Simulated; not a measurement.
**NaCoO2 (R-3m): elastic constants by finite strains**

Computed with PBEsol, PAW on the program's default frozen-core files (fitted under PBE), scalar-relativistic; not a measurement.

Cell and atoms were relaxed beforehand by PAW with this functional.

The structure is one entry of a database and needn't be the stable phase.

Command:

```sh
dft run input.yaml --threads 2 --pin off --max-ram 5120MiB --backend cpu --events-out ev --progress --plain --runs-dir out
```

Input:

```yaml
crystal:
  lattice:
    - [1.444930606, 0.83423107433, 5.12200461077]
    - [-1.444930606, 0.83423107433, 5.12200461077]
    - [0.0, -1.66846214867, 5.12200461077]
  atoms:
    - { symbol: Na, position: [0.0, 0.0, 0.0] }
    - { symbol: Co, position: [0.5, 0.5, 0.5] }
    - { symbol: O, position: [0.229151625975, 0.229151625975, 0.229151625975] }
    - { symbol: O, position: [0.770848374025, 0.770848374025, 0.770848374025] }
kpoints:
  mp_grid: { grid: [8, 8, 8] }
scf:
  occupations: { method: fixed }
hamiltonian:
  xc: pbesol
  pseudopotentials: { kind: paw }
elastic:
  mode: relaxed_ion
  stencil: two_point
  amplitude: 0.008
```

Output:

```
Warning: RAYON_NUM_THREADS=2 ignored (pool sized by the plan → 2); use --threads N
Engine: dft, x86_64-unknown-linux-gnu
Pseudopotentials: kind: paw
Pseudopotential: Na, paw, valence charge 9, recommended cutoff 420 eV (normal), Na.paw
Pseudopotential: Co, paw, valence charge 17, recommended cutoff 420 eV (normal), Co.paw
Pseudopotential: O, paw, valence charge 6, recommended cutoff 420 eV (normal), O.paw
Functional definition: PBEsol
  exchange = pbesol_x
  correlation = pbesol_c
Crystal: 4 atoms, lattice volume = 37.045 Å³
Basis set: ecut = 420 eV, 707 PW (Γ), exchange–correlation on 80×80×80 points (8 copies of the dense FFT grid, shifted against one another)
Bands: 23, of which v1, the nominal top of the filled ones, is band 19 counted from 1 (18 counted from 0)
Symmetry: 12 space group operations
Space group: R-3m (ITA 166), of the structure as read, at distance tolerance 3.3e-5 Å
k-points: 65 of 512
Non-local potential: Na, projectors of the file, l = 0: 3, l = 1: 2, l = 2: 1
Non-local potential: Co, projectors of the file, l = 0: 3, l = 1: 2, l = 2: 3, l = 3: 1
Non-local potential: O, projectors of the file, l = 0: 2, l = 1: 2, l = 2: 1
PAW form: soft (Blöchl's): semilocal exchange-correlation on the pseudo side does not see the compensation charge
PAW frozen core: Na, regenerated for the run's functional, and the local potential with it (the file was generated under x = pbe(κ = 0.804, μ = 0.2195149727645171), c = pbe(β = 0.06672455060314922))
PAW frozen core: Co, regenerated for the run's functional, and the local potential with it (the file was generated under x = pbe(κ = 0.804, μ = 0.2195149727645171), c = pbe(β = 0.06672455060314922))
PAW frozen core: O, regenerated for the run's functional, and the local potential with it (the file was generated under x = pbe(κ = 0.804, μ = 0.2195149727645171), c = pbe(β = 0.06672455060314922))
PAW one-centre angular grid: Na, 110 points (default); XC on 64 Gauss nodes
PAW one-centre angular grid: Co, 590 points (default); XC on 64 Gauss nodes
PAW one-centre angular grid: O, 110 points (default); XC on 64 Gauss nodes
Initial density: superposition of atomic densities (neutral atoms: chi_scale 0, normalization atom), corrected by the library's trained network
Initial wavefunctions: pseudopotential atomic-orbital guess
Functional: x = pbesol(κ = 0.804, μ = 0.12345679012345678), c = pbesol(β = 0.046)
SCF iter   1: F=—  HF=-7690.923627 eV  |F-HF|=—  |Δ(HF+E_count)|=         —  Δρ=1.82e-2  dr2=9.15e-2  ethr=1.77e-3  ⟨swp⟩=4.0  Hψ=4964  notcnv=0  defer=130
preconditioner: auto → none  [insulator: Δε(μ)=0.857 eV  Ē_g=14.585 eV  n_scr=16 (ndim 8)  ℏωp=32.3 eV  f_vac=0.060  ε∞_Penn≈5.9]
SCF iter   2: F=—  HF=-7690.923913 eV  |F-HF|=—  |Δ(HF+E_count)|=   2.86e-4  Δρ=2.58e-2  dr2=1.85e-1  ethr=2.41e-4  ⟨swp⟩=2.0  Hψ=2848  notcnv=0  defer=130
SCF iter   3: F=—  HF=-7690.901048 eV  |F-HF|=—  |Δ(HF+E_count)|=   2.29e-2  Δρ=6.48e-3  dr2=1.24e-2  ethr=2.41e-4  ⟨swp⟩=2.1  Hψ=2251  notcnv=0  defer=130
SCF iter   4: F=—  HF=-7690.899426 eV  |F-HF|=—  |Δ(HF+E_count)|=   1.62e-3  Δρ=1.33e-3  dr2=1.97e-4  ethr=3.26e-5  ⟨swp⟩=2.0  Hψ=2145  notcnv=0  defer=130
[... 126 lines left out ...]
SCF converged after 10 iterations
Free energy (F): -7690.899434 eV
Harris-Foulkes:  -7690.899434 eV  (|F-HF|=0.00e0)
Internal energy: -7690.899434 eV  (E = F + TS)
E sigma→0 (E₀):  -7690.899434 eV
Fermi energy:    11.122140 eV
--- Per-component energies (eV) ---
  E_band       = -494.580092
  E_kinetic    = 923.161910
  E_local      = -5409.834346  (includes V_loc(G=0)·N_el)
  E_nonlocal   = 668.854151
  E_hartree    = 2177.736186
  E_xc         = -342.243152
  E_vxc        = -441.792560  (∫ρ·V_xc dr)
  E_paw        = -2037.315425  (= ΣΔE_a)
  E_vpaw       = -590.446377  (= ΣTr[D̂ρ^β])
  E_aug_tail   = 0.004757  (compensation charges beyond the density's cutoff)
  E_ewald      = -3671.577204
  E_core_change = 0.313689  (= ΣΔE_core)
  E_smearing   = -0.000000  (= −TS)
  E_closure    = 0.000000  (closes the sum)
  Σ components = -7690.899434   (vs F -7690.899434, Δ=0.00e0)
--- Forces (eV/Å), atoms counted from 1 ---
  atom   1  Na     0.00000000     0.00000000     0.00000000
  atom   2  Co    -0.00000000     0.00000000     0.00000000
  atom   3  O      0.00000000    -0.00000000     0.00000001
  atom   4  O      0.00000000     0.00000000    -0.00000001
  max |Σ_I F_I| component: 9.25e-18 eV/Å
--- Stress (GPa, compression-positive) ---
       -0.001798      -0.000000       0.000000
       -0.000000      -0.001798       0.000000
        0.000000       0.000000      -0.015417
  P = ⅓ Tr σ = -0.0063 GPa (-0.063 kbar)
--- Elastic constants: 3 strain directions × 2 members + reference (group order 12) ---
  dense FFT box of the reference and of every strained cell: 40×40×40
  strains applied: 11, 33, 23; error gains: componentwise 1.00 (the most a stress slope's error grows in a printed constant), spectral 1.41 (1 for all six strains in a standard setting)
  reference relaxed by the batch: 3 steps; max|allowed force component| 6.23e-4 eV/Å at the deck's positions, 4.78e-8 at the last accepted step, 8.71e-9 by the solve of record
  largest displacement 3.2e-5 Å; the constants are those of the deck's cell at these positions:
  atoms:
    - { symbol: Na, position: [-3.5486715959831978e-37, 3.467071987307993e-37, -4.079980433748003e-39] }
    - { symbol: Co, position: [0.5000000000000001, 0.5000000000000001, 0.5] }
    - { symbol: O, position: [0.22914954686806255, 0.22914954686806255, 0.22914954686806255] }
    - { symbol: O, position: [0.7708504531319375, 0.7708504531319375, 0.7708504531319373] }
  C = ∂σ_k/∂η_j (tension-positive GPa; Voigt order 11 22 33 23 13 12):
       334.928     93.715     76.669     23.360      0.000      0.000
        93.715    334.928     76.669    -23.360      0.000      0.000
        76.668     76.668    226.776      0.000      0.000      0.000
        23.378    -23.378      0.000     75.463      0.000      0.000
        -0.000      0.000     -0.000     -0.000     75.463     23.378
         0.000     -0.000     -0.000     -0.000     23.360    120.606
  reference stress σ⁰ (GPa):      0.002      0.002      0.015     -0.000     -0.000      0.000
  C* (energy form; C + prestress term) asymmetry max|C*_kj − C*_jk| = 1.792e-2 GPa — a small one proves nothing (zero by symmetry where the batch's group is 432, −43m or m−3m); a large one is finite-difference/SCF noise where ...
  moduli (Voigt/Reuss/Hill, GPa): K = 154.53/148.47/151.50   G = 97.61/88.20/92.91   E = 231.42   ν = 0.245
  mechanically stable: yes (min eigenvalue of sym C = 65.55 GPa)
  strain η (Voigt 11):  stress-route row diagonal C_11 = 334.93 GPa, energy-path curvature d²(F+E_count+ΔE)/dδ²/Ω₀ = 336.34 GPa
         δ    σ_11 (GPa)             F (eV)   n_scf  n_hpsi   n_pw
    -8.000e-3      -2.7298       -7690.8969317       6   46748    732   relax 4 steps, max|allowed force component| 5.64e-7 eV/Å
     8.000e-3       2.6290       -7690.8969365       6   45880    741   relax 3 steps, max|allowed force component| 9.53e-6 eV/Å
  strain η (Voigt 33):  stress-route row diagonal C_33 = 226.78 GPa, energy-path curvature d²(F+E_count+ΔE)/dδ²/Ω₀ = 226.82 GPa
         δ    σ_33 (GPa)             F (eV)   n_scf  n_hpsi   n_pw
    -8.000e-3      -1.8284       -7690.8977093       5   18259    731   relax 3 steps, max|allowed force component| 2.25e-6 eV/Å
     8.000e-3       1.8001       -7690.8977336       7   21141    742   relax 3 steps, max|allowed force component| 4.82e-6 eV/Å
  strain η (Voigt 23):  stress-route row diagonal C_44 = 75.46 GPa, energy-path curvature d²(F+E_count+ΔE)/dδ²/Ω₀ = 75.48 GPa
         δ    σ_23 (GPa)             F (eV)   n_scf  n_hpsi   n_pw
    -8.000e-3      -0.5941       -7690.8988312       6   46530    737   relax 4 steps, max|allowed force component| 2.21e-7 eV/Å
     8.000e-3       0.6133       -7690.8988295       6   45614    737   relax 3 steps, max|allowed force component| 1.96e-5 eV/Å
```

The run converged.

**Elastic moduli**

Elastic constants of a crystal by Kohn-Sham DFT: slopes of the stress over finite engineering strains of the given cell, Voigt indices, Cartesian axes as in the input; Hill averages of a grain aggregate, Debye temperature from the mean sound speed over directions.

- Bulk modulus: 151.5 GPa
- Shear modulus: 92.91 GPa
- Young modulus: 231.4 GPa
- Poisson ratio: 0.2454
- Bulk over shear modulus: 1.631
- Elastic anisotropy index: 0.574
- Least young modulus: 169.6 GPa
- Largest young modulus: 310.6 GPa
- Longitudinal sound speed: 7343 m/s
- Transverse sound speed: 4265 m/s
- Elastic debye temperature: 662.7 K
- Linear compressibility (x, y, z): 1.757, 1.757, 3.222 1/TPa

### Elastic constants

```json
{
 "Pressure at rest": "-0.006 GPa",
 "Least elastic eigenvalue": "65.55 GPa",
 "Elastically stable": "yes"
}
```

```
index  elastic (GPa)
   11          334.9
   12          93.72
   13          76.67
   14          23.37
   33          226.8
   44          75.46
```

Strained cells:

Stress of each strained cell less that at rest, tension positive.

```csv
strain component,strain,stress xx (GPa),stress yy (GPa),stress zz (GPa),stress yz (GPa),stress xz (GPa),stress xy (GPa),relaxation steps
xx,-0.008,-2.732,-0.768,-0.6362,-0.201,0,0,4
xx,0.008,2.627,0.7314,0.5905,0.1731,0,0,3
zz,-0.008,-0.636,-0.636,-1.844,0,0,0,3
zz,0.008,0.5907,0.5907,1.785,0,0,0,3
yz,-0.008,-0.1917,0.1761,-0.0176,-0.5941,0,0,4
yz,0.008,0.1819,-0.1978,-0.018,0.6133,0,0,3
```

Caveats: frozen-core PAW files fitted under PBE, their cores solved anew for the functional of the run.

Cost: 69 s on 2 threads of Intel(R) Xeon(R) Platinum 8488C (Sapphire Rapids) (shared host), peak memory 0.54 GiB.
